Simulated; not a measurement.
**SiO2: a frozen normal mode**

This session takes SiO2 and sets out to freeze in mode 4 at growing amplitude.

Computed with an electronic-structure code (DFT PBE, scalar-relativistic, plane waves, PAW, unless a step's input says otherwise).

1 further run of the same task is left out (set aside as unsound or not needed). Runs told in other sessions of the task aren't counted.

## 1. Starting point

It takes space group P3_121 (No. 152, trigonal). The conventional cell has a = 5.018 Å, b = 5.018 Å, c = 5.507 Å, α = 90.00°, β = 90.00°, γ = 120.00°. Around Si (site symmetry 2) lie 4 O at 1.63 Å. Around O (site symmetry 1) lie 2 Si at 1.63 Å.

Coordinates:

```cif
data_structure
_symmetry_space_group_name_H-M 'P3_121'
_symmetry_Int_Tables_number 152
_cell_length_a 5.0183
_cell_length_b 5.0183
_cell_length_c 5.5073
_cell_angle_alpha 90.000
_cell_angle_beta 90.000
_cell_angle_gamma 120.000
_cell_volume 120.11
loop_
_atom_site_label
_atom_site_type_symbol
_atom_site_symmetry_multiplicity
_atom_site_Wyckoff_symbol
_atom_site_fract_x
_atom_site_fract_y
_atom_site_fract_z
_atom_site_occupancy
Si1 Si 3 a 0.00000 0.52375 0.66667 1
O1 O 6 c 0.58564 0.74376 0.20582 1
```

It is the result of an earlier relaxation at this level (volume 13.35 Å³/atom; gap on the mesh: 5.69 eV).

## 2. The reference cell

The reference gives a free energy of -5322.2222 eV, pressure 0.04 GPa, largest force 0.002 eV/Å and gap on the mesh 5.69 eV. It was computed beforehand with the settings of the runs below.

## 3. The scan: a frozen normal mode

Mode 4 of the phonon run on this cell, counted from the lowest, is frozen in: each atom moves by x times its row below, so x is the largest displacement.

```
atom      ux      uy      uz
 Si1  -0.156   0.108  -0.005
 Si2   0.183   0.081   0.063
 Si3  -0.008  -0.199  -0.058
  O4   0.294  -0.601   0.743
  O5   0.631  -0.032  -0.732
  O6   0.161   0.422  -0.349
  O7  -0.659  -0.203  -0.392
  O8  -0.088   0.710   0.483
  O9  -0.372  -0.281   0.247
```

## 4. Point x = -0.120 Å

The input, input.yaml:

```yaml
crystal:
  lattice:
    - [4.34600038, -2.5090480539, 9.5426e-05]
    - [4.34600038, 2.5090480539, 9.5426e-05]
    - [0.0001211938, 0.0, 5.5073455415]
  atoms:
    - { symbol: Si, position: [0.4808582667, -0.0002995119, 0.1667770835] }
    - { symbol: Si, position: [0.5230966149, 0.47184241, 0.4986178524] }
    - { symbol: Si, position: [0.9952426495, 0.5287338466, 0.8345920299] }
    - { symbol: O, position: [0.2377415525, 0.5959799118, 0.6896241916] }
    - { symbol: O, position: [0.8322990429, 0.4065229479, 0.6434706603] }
    - { symbol: O, position: [0.5933991407, 0.1459061347, 0.3800927289] }
    - { symbol: O, position: [0.1622456595, 0.2703742302, 0.0477600163] }
    - { symbol: O, position: [0.4325378235, 0.7280626979, 0.2836614414] }
    - { symbol: O, position: [0.7419971494, 0.8538565771, 0.9554138419] }
basis:
  ecutwfc: 420
kpoints:
  mp_grid: { grid: [6, 6, 4] }
hamiltonian:
  xc: pbe
scf:
  occupations: { method: gaussian, width: 0.05 }
output:
  forces: true
  stress: true
  eigenvalues: true
```

Launch:

```sh
$ dft run input.yaml --threads 2 --pin off --max-ram 5120MiB --backend cpu --events-out ev --progress --plain --runs-dir out
```

The program printed (excerpt; [...] marks lines left out):

```text
Warning: RAYON_NUM_THREADS=2 ignored (pool sized by the plan → 2); use --threads N
[...]
Pseudopotentials: kind: paw
Pseudopotential: Si, paw, valence charge 4, recommended cutoff 420 eV (normal), Si.paw
Pseudopotential: O, paw, valence charge 6, recommended cutoff 420 eV (normal), O.paw
Functional definition: PBE
[...]
Crystal: 9 atoms, lattice volume = 120.108 Å³
Basis set: ecut = 420 eV, 2365 PW (Γ), exchange–correlation on 72×72×80 points (8 copies of the dense FFT grid, shifted against one another)
Bands: 33, of which v1, the nominal top of the filled ones, is band 24 counted from 1 (23 counted from 0)
Symmetry: 1 space group operations
Space group: P1 (ITA 1), of the structure as read, at distance tolerance 4.9e-5 Å
k-points: 76 of 144 (time reversal used)
[...]
SCF iter   1: F=—  HF=-5322.194794 eV  |F-HF|=—  |Δ(HF+E_count)|=         —  Δρ=1.48e-3  dr2=1.54e-3  ethr=1.77e-3  ⟨swp⟩=6.6  Hψ=13468  notcnv=0  defer=68
[...]
SCF iter   6: F=-5322.197641 eV  HF=-5322.197641 eV  |F-HF|=3.02e-8  |Δ(HF+E_count)|=   3.84e-7  Δρ=1.02e-5  dr2=9.28e-8  ethr=2.08e-10  ⟨swp⟩=10.1  Hψ=12583  notcnv=0
[...]
SCF converged after 6 iterations
Free energy (F): -5322.197641 eV
[...]
E sigma→0 (E₀):  -5322.197641 eV
Fermi energy:    4.862261 eV
[...]
--- Forces (eV/Å), atoms counted from 1 ---
  atom   1  Si    -0.04338656     0.02267006     0.00629157
  atom   2  Si     0.04993541     0.03775735     0.05094518
  atom   3  Si    -0.00583429    -0.06214533    -0.05655296
  atom   4  O     -0.01237138    -0.11229818     0.02457055
  atom   5  O      0.08876994     0.05733515    -0.02847691
  atom   6  O      0.00799524     0.06505744    -0.05364398
  atom   7  O     -0.04443280    -0.02852189    -0.08220684
  atom   8  O      0.01378937     0.05282014     0.09783195
[...]
--- Stress (GPa, compression-positive) ---
       -0.235373      -0.760936       0.648415
       -0.760936      -0.887880       1.323094
        0.648427       1.323097      -0.663772
  P = ⅓ Tr σ = -0.5957 GPa (-5.957 kbar)
--- Band table (eV; the first three rows and the last of 76) ---
[...]
```

It took 15 s on 2 threads of Arm Neoverse V1, shared host; peak memory 0.47 GiB.

## 5. Point x = 0.090 Å

The input, input.yaml:

```yaml
crystal:
  lattice:
    - [4.34600038, -2.5090480539, 9.5426e-05]
    - [4.34600038, 2.5090480539, 9.5426e-05]
    - [0.0001211938, 0.0, 5.5073455415]
  atoms:
    - { symbol: Si, position: [0.4725749571, 0.000438218, 0.1665863225] }
    - { symbol: Si, position: [0.524120416, 0.4796753153, 0.5010366107] }
    - { symbol: Si, position: [1.0033544289, 0.5202309579, 0.8323868425] }
    - { symbol: O, position: [0.269994612, 0.5779237426, 0.7179632194] }
    - { symbol: O, position: [0.8488748425, 0.4204409616, 0.6155588874] }
    - { symbol: O, position: [0.5796174719, 0.1674712743, 0.3667685706] }
    - { symbol: O, position: [0.1548004066, 0.2459724812, 0.0327986608] }
    - { symbol: O, position: [0.4006879559, 0.7556522002, 0.3020725558] }
    - { symbol: O, position: [0.7447489842, 0.8331229159, 0.9648209455] }
basis:
  ecutwfc: 420
kpoints:
  mp_grid: { grid: [6, 6, 4] }
hamiltonian:
  xc: pbe
scf:
  occupations: { method: gaussian, width: 0.05 }
output:
  forces: true
  stress: true
  eigenvalues: true
```

Launch:

```sh
$ dft run input.yaml --threads 2 --pin off --max-ram 5120MiB --backend cpu --events-out ev --progress --plain --runs-dir out
```

The program printed (excerpt; [...] marks lines left out):

```text
[...]
SCF converged after 7 iterations
Free energy (F): -5322.209021 eV
[...]
E sigma→0 (E₀):  -5322.209021 eV
Fermi energy:    4.849652 eV
[...]
--- Forces (eV/Å), atoms counted from 1 ---
  atom   1  Si     0.00775442    -0.00894744     0.00460255
  atom   2  Si    -0.00791226     0.00442067     0.01151271
  atom   3  Si     0.00077297     0.00463366    -0.01689531
  atom   4  O     -0.04600598     0.01960156    -0.08861297
  atom   5  O     -0.03669621     0.03516469     0.08592512
  atom   6  O     -0.01614153    -0.01721632     0.01532410
  atom   7  O      0.06099447     0.00888215     0.00297030
  atom   8  O      0.02055331    -0.06354861    -0.00623811
[...]
--- Stress (GPa, compression-positive) ---
       -0.675341       0.732237      -0.440696
        0.732236       0.072542      -0.933169
       -0.440687      -0.933170      -0.377843
  P = ⅓ Tr σ = -0.3269 GPa (-3.269 kbar)
--- Band table (eV; the first three rows and the last of 76) ---
[...]
```

It took 17 s on 2 threads of Arm Neoverse V1, shared host; peak memory 0.47 GiB.

## 6. x = -0.060 Å

The input, input.yaml:

```yaml
crystal:
  lattice:
    - [4.34600038, -2.5090480539, 9.5426e-05]
    - [4.34600038, 2.5090480539, 9.5426e-05]
    - [0.0001211938, 0.0, 5.5073455415]
  atoms:
    - { symbol: Si, position: [0.4784916068, -8.8732e-05, 0.1667225803] }
    - { symbol: Si, position: [0.5233891295, 0.4740803829, 0.4993089262] }
    - { symbol: Si, position: [0.9975603007, 0.5263044499, 0.8339619764] }
    - { symbol: O, position: [0.2469567123, 0.5908210063, 0.6977210567] }
    - { symbol: O, position: [0.8370349857, 0.4104995233, 0.6354958681] }
    - { symbol: O, position: [0.5894615211, 0.1520676031, 0.3762858266] }
    - { symbol: O, position: [0.1601184444, 0.2634023019, 0.0434853433] }
    - { symbol: O, position: [0.4234378614, 0.7359454129, 0.2889217598] }
    - { symbol: O, position: [0.7427833879, 0.8479326739, 0.9581015858] }
basis:
  ecutwfc: 420
kpoints:
  mp_grid: { grid: [6, 6, 4] }
hamiltonian:
  xc: pbe
scf:
  occupations: { method: gaussian, width: 0.05 }
output:
  forces: true
  stress: true
  eigenvalues: true
```

Launch:

```sh
$ dft run input.yaml --threads 2 --pin off --max-ram 5120MiB --backend cpu --events-out ev --progress --plain --runs-dir out
```

The program printed (excerpt; [...] marks lines left out):

```text
[...]
SCF converged after 6 iterations
Free energy (F): -5322.216375 eV
[...]
E sigma→0 (E₀):  -5322.216375 eV
Fermi energy:    4.856968 eV
[...]
--- Forces (eV/Å), atoms counted from 1 ---
  atom   1  Si    -0.01615850     0.00961282     0.00151383
  atom   2  Si     0.02022780     0.01382549     0.01538581
  atom   3  Si    -0.00305683    -0.02441974    -0.01633153
  atom   4  O      0.00249825    -0.04033237     0.02111208
  atom   5  O      0.03585636     0.01393459    -0.02155911
  atom   6  O      0.00562364     0.02571367    -0.02221330
  atom   7  O     -0.02519696    -0.01216403    -0.03039996
  atom   8  O      0.00220125     0.02879718     0.03594123
[...]
--- Stress (GPa, compression-positive) ---
        0.080902      -0.411863       0.316702
       -0.411862      -0.294433       0.654217
        0.316716       0.654218      -0.141339
  P = ⅓ Tr σ = -0.1183 GPa (-1.183 kbar)
--- Band table (eV; the first three rows and the last of 76) ---
[...]
```

Wall time 15 s (2 threads of Arm Neoverse V1, shared host); peak memory 0.47 GiB.

## 7. Point x = 0.030 Å

The input, input.yaml:

```yaml
crystal:
  lattice:
    - [4.34600038, -2.5090480539, 9.5426e-05]
    - [4.34600038, 2.5090480539, 9.5426e-05]
    - [0.0001211938, 0.0, 5.5073455415]
  atoms:
    - { symbol: Si, position: [0.474941617, 0.000227438, 0.1666408256] }
    - { symbol: Si, position: [0.5238279014, 0.4774373424, 0.5003455369] }
    - { symbol: Si, position: [1.0010367776, 0.5226603547, 0.833016896] }
    - { symbol: O, position: [0.2607794521, 0.5830826481, 0.7098663543] }
    - { symbol: O, position: [0.8441388998, 0.4164643863, 0.6235336797] }
    - { symbol: O, position: [0.5835550916, 0.1613098058, 0.370575473] }
    - { symbol: O, position: [0.1569276217, 0.2529444095, 0.0370733338] }
    - { symbol: O, position: [0.4097879181, 0.7477694853, 0.2968122374] }
    - { symbol: O, position: [0.7439627457, 0.8390468191, 0.9621332016] }
basis:
  ecutwfc: 420
kpoints:
  mp_grid: { grid: [6, 6, 4] }
hamiltonian:
  xc: pbe
scf:
  occupations: { method: gaussian, width: 0.05 }
output:
  forces: true
  stress: true
  eigenvalues: true
```

Launch:

```sh
$ dft run input.yaml --threads 2 --pin off --max-ram 5120MiB --backend cpu --events-out ev --progress --plain --runs-dir out
```

The program printed (excerpt; [...] marks lines left out):

```text
[...]
SCF converged after 6 iterations
Free energy (F): -5322.220797 eV
[...]
E sigma→0 (E₀):  -5322.220797 eV
Fermi energy:    4.845797 eV
[...]
--- Forces (eV/Å), atoms counted from 1 ---
  atom   1  Si     0.00684995    -0.00472281     0.00056076
  atom   2  Si    -0.00584133     0.00001824    -0.00045880
  atom   3  Si    -0.00127869     0.00510873    -0.00042977
  atom   4  O     -0.01012705     0.01136811    -0.02167959
  atom   5  O     -0.01344894     0.00465775     0.02185005
  atom   6  O     -0.00444520    -0.00796879     0.00579985
  atom   7  O      0.01691423     0.00337207     0.00540949
  atom   8  O      0.00422146    -0.01731425    -0.00731082
[...]
--- Stress (GPa, compression-positive) ---
       -0.107232       0.229315      -0.153049
        0.229315       0.118496      -0.318877
       -0.153037      -0.318878      -0.010935
  P = ⅓ Tr σ = 0.0001 GPa (0.001 kbar)
--- Band table (eV; the first three rows and the last of 76) ---
[...]
```

Wall time 15 s (2 threads of Arm Neoverse V1, shared host); peak memory 0.47 GiB.

## 8. x = 0.120 Å

The input, input.yaml:

```yaml
crystal:
  lattice:
    - [4.34600038, -2.5090480539, 9.5426e-05]
    - [4.34600038, 2.5090480539, 9.5426e-05]
    - [0.0001211938, 0.0, 5.5073455415]
  atoms:
    - { symbol: Si, position: [0.4713916271, 0.0005436079, 0.1665590709] }
    - { symbol: Si, position: [0.5242666733, 0.4807943018, 0.5013821476] }
    - { symbol: Si, position: [1.0045132545, 0.5190162596, 0.8320718157] }
    - { symbol: O, position: [0.2746021919, 0.5753442898, 0.722011652] }
    - { symbol: O, position: [0.8512428139, 0.4224292493, 0.6115714913] }
    - { symbol: O, position: [0.5776486621, 0.1705520085, 0.3648651195] }
    - { symbol: O, position: [0.1537367991, 0.242486517, 0.0306613243] }
    - { symbol: O, position: [0.3961379749, 0.7595935577, 0.304702715] }
    - { symbol: O, position: [0.7451421034, 0.8301609643, 0.9661648175] }
basis:
  ecutwfc: 420
kpoints:
  mp_grid: { grid: [6, 6, 4] }
hamiltonian:
  xc: pbe
scf:
  occupations: { method: gaussian, width: 0.05 }
output:
  forces: true
  stress: true
  eigenvalues: true
```

Launch:

```sh
$ dft run input.yaml --threads 2 --pin off --max-ram 5120MiB --backend cpu --events-out ev --progress --plain --runs-dir out
```

The program printed (excerpt; [...] marks lines left out):

```text
Warning: RAYON_NUM_THREADS=2 ignored (pool sized by the plan → 2); use --threads N
[...]
[... 4 set-up lines as earlier in the session ...]
[...]
Crystal: 9 atoms, lattice volume = 120.108 Å³
Basis set: ecut = 420 eV, 2365 PW (Γ), exchange–correlation on 72×72×80 points (8 copies of the dense FFT grid, shifted against one another)
Bands: 33, of which v1, the nominal top of the filled ones, is band 24 counted from 1 (23 counted from 0)
[... 2 set-up lines as earlier in the session ...]
k-points: 76 of 144 (time reversal used)
[...]
SCF iter   6: F=-5322.198196 eV  HF=-5322.198196 eV  |F-HF|=1.22e-9  |Δ(HF+E_count)|=   4.26e-7  Δρ=9.41e-6  dr2=8.40e-8  ethr=2.08e-10  ⟨swp⟩=10.0  Hψ=12486  notcnv=0
[...]
SCF converged after 6 iterations
Free energy (F): -5322.198196 eV
[...]
E sigma→0 (E₀):  -5322.198196 eV
Fermi energy:    4.848814 eV
[...]
--- Forces (eV/Å), atoms counted from 1 ---
  atom   1  Si     0.00377870    -0.00924278     0.00812309
  atom   2  Si    -0.00403724     0.01011332     0.02306842
  atom   3  Si     0.00263017    -0.00165892    -0.03199873
  atom   4  O     -0.07288280     0.01897061    -0.13639756
  atom   5  O     -0.04814701     0.06085656     0.13131461
  atom   6  O     -0.02361431    -0.01876272     0.01821166
  atom   7  O      0.08949956     0.01054844    -0.00530594
  atom   8  O      0.03357201    -0.09343968     0.00197888
[...]
--- Stress (GPa, compression-positive) ---
       -1.087679       1.004121      -0.575891
        1.004121      -0.044958      -1.227533
       -0.575884      -1.227534      -0.698632
  P = ⅓ Tr σ = -0.6104 GPa (-6.104 kbar)
--- Band table (eV; the first three rows and the last of 76) ---
[...]
```

Wall time 15 s (2 threads of Arm Neoverse V1, shared host); peak memory 0.47 GiB.

[end of part 1 of 2]
